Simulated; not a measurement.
Space group P6_3/mmc (No. 194). a = 4.437 Å, b = 4.437 Å, c = 6.030 Å, α = 90.00°, β = 90.00°, γ = 120.00°
| atom | site | symmetry | x | y | z |
| --- | --- | --- | --- | --- | --- |
| Ba | 2c | -6m2 | 0.6667 | 0.3333 | 0.7500 |
| H | 2d | -6m2 | 0.3333 | 0.6667 | 0.7500 |
| H | 2a | -3m. | 0.0000 | 0.0000 | 0.5000 |

Equation of state of this BaH$_{2}$ structure (not necessarily the ground state), with shape and atoms relaxed at each volume where symmetry leaves them free. All numbers below come from DFT PBE, scalar-relativistic, plane waves, PAW.

Plane waves to 420 eV, a k mesh through Γ of 6×6×6 on the computed 6-atom cell and Gaussian smearing (0.02 eV); no spin polarisation.

```json
{"V (Å³/atom)": "15.079", "E − E(largest V) (meV/atom)": "14.46", "P (GPa)": "4.91", "gap on mesh (eV)": "2.00"}
{"V (Å³/atom)": "15.593", "E − E(largest V) (meV/atom)": "1.24", "P (GPa)": "3.37", "gap on mesh (eV)": "1.95"}
{"V (Å³/atom)": "16.107", "E − E(largest V) (meV/atom)": "-7.39", "P (GPa)": "2.04", "gap on mesh (eV)": "1.90"}
{"V (Å³/atom)": "16.621", "E − E(largest V) (meV/atom)": "-12.13", "P (GPa)": "0.93", "gap on mesh (eV)": "1.84"}
{"V (Å³/atom)": "17.135", "E − E(largest V) (meV/atom)": "-13.53", "P (GPa)": "-0.02", "gap on mesh (eV)": "1.78"}
{"V (Å³/atom)": "17.649", "E − E(largest V) (meV/atom)": "-12.08", "P (GPa)": "-0.87", "gap on mesh (eV)": "1.74"}
{"V (Å³/atom)": "18.163", "E − E(largest V) (meV/atom)": "-8.21", "P (GPa)": "-1.58", "gap on mesh (eV)": "1.71"}
{"V (Å³/atom)": "18.849", "E − E(largest V) (meV/atom)": "0.00", "P (GPa)": "-2.29", "gap on mesh (eV)": "1.66"}
```

Fit a third-order Birch–Murnaghan equation to E(V).

V0 = 17.12 Å³/atom, B0 = 29 GPa, B0' = 4.4.

Spin-orbit coupling is left out, which matters for the bands of heavy elements.

Wall time of the runs with 6 atoms in the input, where recorded: PBE fixed-volume relaxation (7 runs), 4.5 to 6.8 s each; PBE cell relaxation, 6.4 s. They ran on 2 threads of Arm Neoverse V2. Launch command: `dft run input.yaml --threads 2 --pin off --max-ram 5120MiB --backend cpu --events-out ev --progress --plain --runs-dir out`. The times give a sense of scale, and aren't a controlled comparison. The hosts were shared, and the program was a development build.
